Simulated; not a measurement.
Crystal: NiS (Millerite).

```
CELL_PARAMETERS angstrom
4.80950 2.77677 1.04997
-4.80950 2.77677 1.04997
0.00000 -5.55353 1.04997
ATOMIC_POSITIONS crystal
Ni 0.26362 0.00019 0.00019
Ni 0.00019 0.00019 0.26362
Ni 0.00019 0.26362 0.00019
S 0.39160 0.72880 0.72880
S 0.72880 0.72880 0.39160
S 0.72880 0.39160 0.72880
```

Base run:

- Program: an electronic-structure code
- Functional: PBEsol
- Potentials or basis: built-in PAW
- Cutoff: 420 eV (not typed: the program's choice for these potentials)
- k mesh: 8 × 8 × 8
- Occupations: fermi-dirac, width 0.05 eV
- Spin: collinear spin, ferromagnetic start
- Starting moments: [0.7333333333, 0.7333333333, 0.7333333333, 0.0, 0.0, 0.0] μB
- Fixed moment: 2.2 μB

Its results: pressure -5.5 GPa; site moments Ni +0.53; S +0.13 μB; largest force 0.072 eV/Å.

**Question.** The run is repeated on the same cell with these changes: fixed moment from 2.2 μB to 3 μB; moments at the start from [0.73, 0.73, 0.73, 0.0, 0.0, 0.0] to [1.0, 1.0, 1.0, 0.0, 0.0, 0.0]. What comes out?

**Answer.** Pressure -3.7 GPa; site moments Ni +0.72; S +0.18 μB; largest force 0.044 eV/Å.

Caveats: the total moment is fixed, so each spin has its own Fermi level; the PAW data sets come from PBE, with cores solved anew for the run's functional, which leaves a small shift of forces and pressure; the thresholds are loose for stress.

Timing: of two timed runs behind this (PBEsol single point; inputs of 6 atoms), the shorter took 33 s of wall time and the longer 35 s, on 2 threads of Arm Neoverse V2. Launch command: `dft run input.yaml --threads 2 --pin off --max-ram 5632MiB --backend cpu --events-out ev --progress --plain --runs-dir out`. The hosts were shared, so the times are rough. The program was a development build.
